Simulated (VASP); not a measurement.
**BaHg under changes of volume**

One of the cells (37.215 Å³/atom); the others are scaled copies at fixed shape and fractional positions:

```
Hg Ba
1.0
     4.20643    0.00000    0.00000
     0.00000    4.20643    0.00000
     0.00000    0.00000    4.20643
Hg Ba
1 1
Direct
  0.50000 0.50000 0.50000
  0.00000 0.00000 0.00000
```

The cell comes from a database or a generator and needn't be the stable form of this composition.

* Program: VASP 6.6.1
* Functional: PBE
* Potentials or basis: VASP PAW PBE potentials, release 64 (Hg, Ba_sv)
* Cutoff: 520 eV
* k mesh: 7 × 7 × 7
* Occupations: fermi-dirac, width 0.05 eV
* Spin: no spin polarisation

```tsv
volume (Å³/atom)	energy over the lowest point (meV/atom)	pressure (GPa)
34.296	25.56	2.7
35.025	14.87	1.9
35.755	?	?
37.215	0.11	0.2
37.944	0.00	-0.2
38.674	1.86	-0.6
```

**Question.** What does the run at 35.755 Å³/atom give?

**Answer.** Energy over the lowest point 7.27 meV/atom; pressure 1.3 GPa.

Worked out: A Birch-Murnaghan fit of order 3 (a polynomial in V^(-2/3)) to the other rows has its minimum at 37.62 Å³/atom with B0 = V·E''(V) = 24 GPa and B' = 4.8. It gives 7.27 meV/atom at 35.755 Å³/atom, against the run's 7.27, and -dE/dV = 1.4 GPa, against 1.3.

Energies are extrapolated to zero smearing.

Run times: 6 timed runs behind this (PBE equation of state; inputs of 2 atoms) took 10 to 18 s of wall time each (median 13 s), on one MPI rank of Intel Xeon 6975P-C (Granite Rapids). Launch command: `mpirun -np 1 vasp_std > vasp.out`. The hosts were shared, so the times are rough.
